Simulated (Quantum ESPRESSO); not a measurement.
The system is LaP.

```
La P
1.0
     0.00000    3.01250    3.01250
     3.01250    0.00000    3.01250
     3.01250    3.01250    0.00000
La P
1 1
Direct
  0.00000 0.00000 0.00000
  0.50000 0.50000 0.50000
```

Program: Quantum ESPRESSO 7.5. Alike in all runs: task band structure; no spin polarisation; cell as given; smearing fermi-dirac 0.05 eV.

**Question.** Order these runs on this cell by their pressure, lowest first.
A. level PBEsol; potentials or basis GBRV 1.5 PBEsol; k mesh 8 × 8 × 8; cutoff (eV) 612; SCF threshold 4e-10 Ry
B. level r2SCAN; potentials or basis SG15 PBE 1.2; k mesh 6 × 6 × 6; cutoff (eV) 952; symmetry off; SCF threshold 1e-08 Ry
C. level LDA; potentials or basis GBRV 1.5 LDA; k mesh 8 × 8 × 8; cutoff (eV) 612; SCF threshold 4e-10 Ry; form of the LDA correlation PZ81

**Answer.** C (-3.2 GPa), A (-1.7 GPa), B (1.7 GPa).

Caveats: the potentials were made for another functional, which shifts forces and pressure (some runs).

Cost: 3 timed runs behind this (inputs of 2 atoms) took 38 s to 7.4 min of wall time each, on 2 to 4 MPI ranks of Intel Xeon 6975P-C (Granite Rapids) or Intel Xeon Platinum 8375C (Ice Lake). The hosts were shared with other jobs, which can slow a run.
